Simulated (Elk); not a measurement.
**Find the missing element**

Cell vectors (Å):

```
-1.8845  1.8845  3.2880
 1.8845 -1.8845  3.2880
 1.8845  1.8845 -3.2880
```

```json
{"atom": "La", "a": "0.0000", "b": "0.0000", "c": "0.0000"}
{"atom": "X", "a": "0.2500", "b": "0.7500", "c": "0.5000"}
{"atom": "X", "a": "0.7500", "b": "0.2500", "c": "0.5000"}
{"atom": "X", "a": "0.5000", "b": "0.5000", "c": "0.0000"}
```

The calculation used LDA, all-electron APW+lo in Elk 11.2.3 with local patches, scalar-relativistic. k mesh 8×8×8, Fermi-Dirac smearing of 0.027 eV, RKmax 7.5, momentum cutoff 8 bohr⁻¹.

Directional Compton profiles J(p) of the electrons in bands (cores left out) of a crystal in the impulse approximation, Kohn-Sham momentum density, no correlation correction, a cell; Cartesian axes as in the cell vectors.

| Property | Result |
| --- | --- |
| Directions | x, y, z |

```
momentum (bohr⁻¹)  profile first (bohr)
                0                 12.37
             0.25                 12.15
              0.5                 11.27
             0.75                 9.495
                1                 7.134
             1.25                 4.779
              1.5                 3.045
             1.75                 2.061
                2                 1.515
             2.25                 1.158
              2.5                 0.893
             2.75                 0.701
                3                 0.554
             3.25                 0.434
              3.5                 0.341
             3.75                 0.269
                4                 0.212
```

**Question.** All X atoms are one element. Which one was computed?

**Answer.** F; the crystal is LaF₃ (I4/mmm, a database entry that needn't be its stable phase).

Limits of these numbers: this read-out of Elk was held against a second program or published values on a few crystals only.

Cost: the Elk run behind this (4 atoms in its input, one SCF iteration) took 3.2 min of wall time on 2 threads of Arm Neoverse N1. Launch command: `OMP_NUM_THREADS=2 elk`. The host was shared with other jobs, which can slow a run.
